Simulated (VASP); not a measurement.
# FeNi (Tetrataenite) (P4/mmm) in VASP: notebook, part 2 of 2

VASP 6.6.1. Earlier steps stand in the parts before.

## Step 3: Single point, PBE, collinear spin, ferromagnetic start

The input, INCAR:

```
SYSTEM = FeNi
PREC = Accurate
ENCUT = 460
EDIFF = 1E-6
ISMEAR = 0
SIGMA = 0.2
LREAL = .False.
LASPH = .True.
NELM = 100
ALGO = Normal
ISIF = 2
LWAVE = .False.
LCHARG = .False.
ISPIN = 2
MAGMOM = 1 3
LORBIT = 11
LMAXMIX = 4
GGA = PE
NBANDS = 20
ADDGRID = .False.
```

The input, KPOINTS:

```
Automatic mesh
0
Gamma
  8 8 6
  0 0 0
```

The input, POSCAR:

```
FeNi
1.0
    2.5330000000      0.0000000000      0.0000000000
    0.0000000000      2.5330000000      0.0000000000
    0.0000000000      0.0000000000      3.5820000000
Ni Fe
1 1
Direct
    0.5000000000      0.5000000000      0.5000000000
    0.0000000000      0.0000000000      0.0000000000
```

Potentials or basis: VASP PAW PBE potentials, release 64 (Ni, Fe).

Command:

```bash
$ cat potpaw_PBE.64/Ni/POTCAR potpaw_PBE.64/Fe/POTCAR > POTCAR
$ mpirun -np 1 vasp_std > vasp.out
```

OUTCAR:

```text
SYSTEM = FeNi
   PREC = Accurate
   ENCUT = 460
   EDIFF = 1E-6
   ISMEAR = 0
   LREAL = .False.
   LASPH = .True.
   NELM = 100
   ISIF = 2
   ISPIN = 2
   LORBIT = 11
   GGA = PE

 Found     60 irreducible k-points:

 Following reciprocal coordinates:
            Coordinates               Weight
  0.000000  0.000000  0.000000      1.000000
  0.125000  0.000000  0.000000      4.000000
  0.250000  0.000000  0.000000      4.000000
  0.375000  0.000000  0.000000      4.000000
  0.500000  0.000000  0.000000      2.000000
  0.125000  0.125000  0.000000      4.000000
   k-points           NKPTS =     60   k-points in BZ     NKDIM =     60   number of bands    NBANDS=     20
   number of dos      NEDOS =    301   number of ions     NIONS =      2
   total plane-waves  NPLWV =   9072
   dimension x,y,z NGX =    18 NGY =   18 NGZ =   28
   dimension x,y,z NGXF=    36 NGYF=   36 NGZF=   56
   ions per type =               1   1
   NGX,Y,Z   is equivalent  to a cutoff of  11.81, 11.81, 13.00 a.u.
   NGXF,Y,Z  is equivalent  to a cutoff of  23.63, 23.63, 25.99 a.u.
 SYSTEM =  FeNi
   PREC   = accura    normal or accurate (medium, high low for compatibility)
[... 345 lines left out ...]
     20      31.2485      0.00000

 [... further k-points ...]

------------------------ aborting loop because EDIFF is reached ----------------------------------------

  FORCE on cell =-STRESS in cart. coord.  units (eV):
  Direction    XX          YY          ZZ          XY          YZ          ZX
  --------------------------------------------------------------------------------------
  -------------------------------------------------------------------------------------
  Total       -0.3605463     -0.3605463     -0.3256397      0.0000000      0.0000000      0.0000000
  in kB      -25.1348112    -25.1348112    -22.7013637      0.0000000      0.0000000      0.0000000
  external PRESSURE =     -24.3236620 kB  Pullay stress =       0.0000000 kB

 VOLUME and BASIS-vectors are now :
 -----------------------------------------------------------------------------
  energy-cutoff  :      460.00
  volume of cell :       22.98
      direct lattice vectors                 reciprocal lattice vectors
     2.533000000  0.000000000  0.000000000     0.394788788  0.000000000  0.000000000
     0.000000000  2.533000000  0.000000000     0.000000000  0.394788788  0.000000000
     0.000000000  0.000000000  3.582000000     0.000000000  0.000000000  0.279173646

 POSITION                                       TOTAL-FORCE (eV/Angst)
 -----------------------------------------------------------------------------------
      1.26650      1.26650      1.79100         0.000000      0.000000      0.000000
      0.00000      0.00000      0.00000         0.000000      0.000000      0.000000
 -----------------------------------------------------------------------------------
    total drift:                                0.000000     -0.000000     -0.000000

  FREE ENERGIE OF THE ION-ELECTRON SYSTEM (eV)
  ---------------------------------------------------
  free  energy   TOTEN  =       -13.8599178593 eV

  energy  without entropy=      -13.8345767727  energy(sigma->0) =      -13.84724732

 total charge

# of ion       s       p       d       tot
------------------------------------------
    1        0.508   0.514   8.303   9.325
    2        0.467   0.489   6.168   7.124
--------------------------------------------------
tot          0.975   1.003  14.472  16.449

 magnetization (x)

# of ion       s       p       d       tot
------------------------------------------
    1       -0.027  -0.060   0.743   0.656
    2        0.003  -0.018   2.719   2.704
--------------------------------------------------
tot         -0.025  -0.078   3.462   3.360
```

It took 25 s on 1 thread of Intel Xeon 6975P-C (Granite Rapids), shared host; peak memory 0.16 GiB.

These settings aren't checked as converged: the numbers below hold their error.

Results:

```yaml
Free_energy: -13.8599 eV
Pressure: -2.4 GPa
Band_gap_on_the_k_mesh: none (metal or under the smearing width)
Net_moment: 3.35 μB per cell
Site_moments: Ni +0.66; Fe +2.70 μB
Valence_electrons_inside_the_program's_atomic_spheres: Ni 9.32; Fe 7.12
```

## Step 4: Single point, PBE, collinear spin, ferromagnetic start

INCAR is that of step 3.

KPOINTS is that of step 3.

The input, POSCAR:

```
FeNi
1.0
    2.5330000000      0.0000000000      0.0000000000
    0.0000000000      2.5330000000      0.0000000000
    0.0000000000      0.0000000000      3.5820000000
Ni Fe
1 1
Direct
    0.5339710000      0.5117440000      0.5320560000
   -0.0338950000     -0.0032900000      0.0206200000
```

Command:

```bash
$ cat potpaw_PBE.64/Ni/POTCAR potpaw_PBE.64/Fe/POTCAR > POTCAR
$ mpirun -np 1 vasp_std > vasp.out
```

Wall time 68 s (1 thread of Intel Xeon 6975P-C (Granite Rapids), shared host); peak memory 0.23 GiB.

These settings aren't checked as converged: the numbers below hold their error.

What came out:

- Free energy: -13.7882 eV
- Pressure: -0.9 GPa
- Largest force: 0.812 eV/Å
- Band gap on the k mesh: none (metal or under the smearing width)
- Net moment: 3.34 μB per cell
- Site moments: Ni +0.66; Fe +2.69 μB
- Valence electrons inside the program's atomic spheres: Ni 9.34; Fe 7.14

## Step 5: Single point, PBE, collinear spin, ferromagnetic start

INCAR: that of step 4 with these lines changed.

```diff
@@ -5,3 +5,3 @@
 ISMEAR = 0
-SIGMA = 0.2
+SIGMA = 0.1
 LREAL = .False.
```

KPOINTS is that of step 4.

The input, POSCAR:

```
FeNi
1.0
    2.5330000000      0.0000000000      0.0000000000
    0.0000000000      2.5330000000      0.0000000000
    0.0000000000      0.0000000000      3.5820000000
Ni Fe
1 1
Direct
    0.5000000000      0.5000000000      0.5000000000
    0.0000000000      0.0000000000      0.0000000000
```

Potentials or basis: VASP PAW PBE potentials, release 64 (Ni, Fe).

Command:

```bash
$ cat potpaw_PBE.64/Ni/POTCAR potpaw_PBE.64/Fe/POTCAR > POTCAR
$ mpirun -np 1 vasp_std > vasp.out
```

OUTCAR:

```text
SYSTEM = FeNi
   PREC = Accurate
   ENCUT = 460
   EDIFF = 1E-6
   ISMEAR = 0
   LREAL = .False.
   LASPH = .True.
   NELM = 100
   ISIF = 2
   ISPIN = 2
   LORBIT = 11
   GGA = PE

 Found     60 irreducible k-points:

 Following reciprocal coordinates:
            Coordinates               Weight
  0.000000  0.000000  0.000000      1.000000
  0.125000  0.000000  0.000000      4.000000
  0.250000  0.000000  0.000000      4.000000
  0.375000  0.000000  0.000000      4.000000
  0.500000  0.000000  0.000000      2.000000
  0.125000  0.125000  0.000000      4.000000
   k-points           NKPTS =     60   k-points in BZ     NKDIM =     60   number of bands    NBANDS=     20
   number of dos      NEDOS =    301   number of ions     NIONS =      2
   total plane-waves  NPLWV =   9072
   dimension x,y,z NGX =    18 NGY =   18 NGZ =   28
   dimension x,y,z NGXF=    36 NGYF=   36 NGZF=   56
   ions per type =               1   1
   NGX,Y,Z   is equivalent  to a cutoff of  11.81, 11.81, 13.00 a.u.
   NGXF,Y,Z  is equivalent  to a cutoff of  23.63, 23.63, 25.99 a.u.
 SYSTEM =  FeNi
   PREC   = accura    normal or accurate (medium, high low for compatibility)
[... 345 lines left out ...]
     20      31.2495      0.00000

 [... further k-points ...]

------------------------ aborting loop because EDIFF is reached ----------------------------------------

  FORCE on cell =-STRESS in cart. coord.  units (eV):
  Direction    XX          YY          ZZ          XY          YZ          ZX
  --------------------------------------------------------------------------------------
  -------------------------------------------------------------------------------------
  Total       -0.3899380     -0.3899380     -0.3424383      0.0000000      0.0000000      0.0000000
  in kB      -27.1837984    -27.1837984    -23.8724472      0.0000000      0.0000000      0.0000000
  external PRESSURE =     -26.0800147 kB  Pullay stress =       0.0000000 kB

 VOLUME and BASIS-vectors are now :
 -----------------------------------------------------------------------------
  energy-cutoff  :      460.00
  volume of cell :       22.98
      direct lattice vectors                 reciprocal lattice vectors
     2.533000000  0.000000000  0.000000000     0.394788788  0.000000000  0.000000000
     0.000000000  2.533000000  0.000000000     0.000000000  0.394788788  0.000000000
     0.000000000  0.000000000  3.582000000     0.000000000  0.000000000  0.279173646

 POSITION                                       TOTAL-FORCE (eV/Angst)
 -----------------------------------------------------------------------------------
      1.26650      1.26650      1.79100         0.000000      0.000000      0.000000
      0.00000      0.00000      0.00000         0.000000      0.000000      0.000000
 -----------------------------------------------------------------------------------
    total drift:                                0.000000     -0.000000     -0.000000

  FREE ENERGIE OF THE ION-ELECTRON SYSTEM (eV)
  ---------------------------------------------------
  free  energy   TOTEN  =       -13.8508399025 eV

  energy  without entropy=      -13.8457584614  energy(sigma->0) =      -13.84829918

 total charge

# of ion       s       p       d       tot
------------------------------------------
    1        0.508   0.514   8.303   9.324
    2        0.466   0.489   6.169   7.125
--------------------------------------------------
tot          0.974   1.003  14.472  16.449

 magnetization (x)

# of ion       s       p       d       tot
------------------------------------------
    1       -0.027  -0.059   0.740   0.654
    2        0.003  -0.017   2.716   2.702
--------------------------------------------------
tot         -0.025  -0.076   3.457   3.355
```

stdout:

```text
POSCAR found type information on POSCAR NiFe
 POSCAR found :  2 types and       2 ions
 scaLAPACK will be used
 LDA part: xc-table for (Slater+PW92), standard interpolation
 POSCAR, INCAR and KPOINTS ok, starting setup
 FFT: planning ... GRIDC
 FFT: planning ... GRID_SOFT
 FFT: planning ... GRID
 WAVECAR not read
 entering main loop
```

It took 22 s on 1 thread of Intel Xeon 6975P-C (Granite Rapids), shared host; peak memory 0.15 GiB.

These settings aren't checked as converged: the numbers below hold their error.

What came out:

| Item | Value |
| --- | --- |
| Free energy | -13.8508 eV |
| Pressure | -2.6 GPa |
| Band gap on the k mesh | none (metal or under the smearing width) |
| Net moment | 3.35 μB per cell |
| Site moments | Ni +0.65; Fe +2.70 μB |
| Valence electrons inside the program's atomic spheres | Ni 9.32; Fe 7.12 |

## Step 6: Single point, PBE, collinear spin, ferromagnetic start

INCAR is that of step 5.

KPOINTS is that of step 5.

The input, POSCAR:

```
FeNi
1.0
    2.5330000000      0.0000000000      0.0000000000
    0.0000000000      2.5330000000      0.0000000000
    0.0000000000      0.0000000000      3.5820000000
Ni Fe
1 1
Direct
    0.5339710000      0.5117440000      0.5320560000
   -0.0338950000     -0.0032900000      0.0206200000
```

Potentials or basis: VASP PAW PBE potentials, release 64 (Ni, Fe).

Command:

```bash
$ cat potpaw_PBE.64/Ni/POTCAR potpaw_PBE.64/Fe/POTCAR > POTCAR
$ mpirun -np 1 vasp_std > vasp.out
```

It took 63 s on 1 thread of Intel Xeon 6975P-C (Granite Rapids), shared host; peak memory 0.23 GiB.

These settings aren't checked as converged: the numbers below hold their error.

What came out:

| Item | Value |
| --- | --- |
| Free energy | -13.7772 eV |
| Pressure | -1.1 GPa |
| Largest force | 0.825 eV/Å |
| Band gap on the k mesh | none (metal or under the smearing width) |
| Net moment | 3.33 μB per cell |
| Site moments | Ni +0.65; Fe +2.69 μB |
| Valence electrons inside the program's atomic spheres | Ni 9.34; Fe 7.14 |
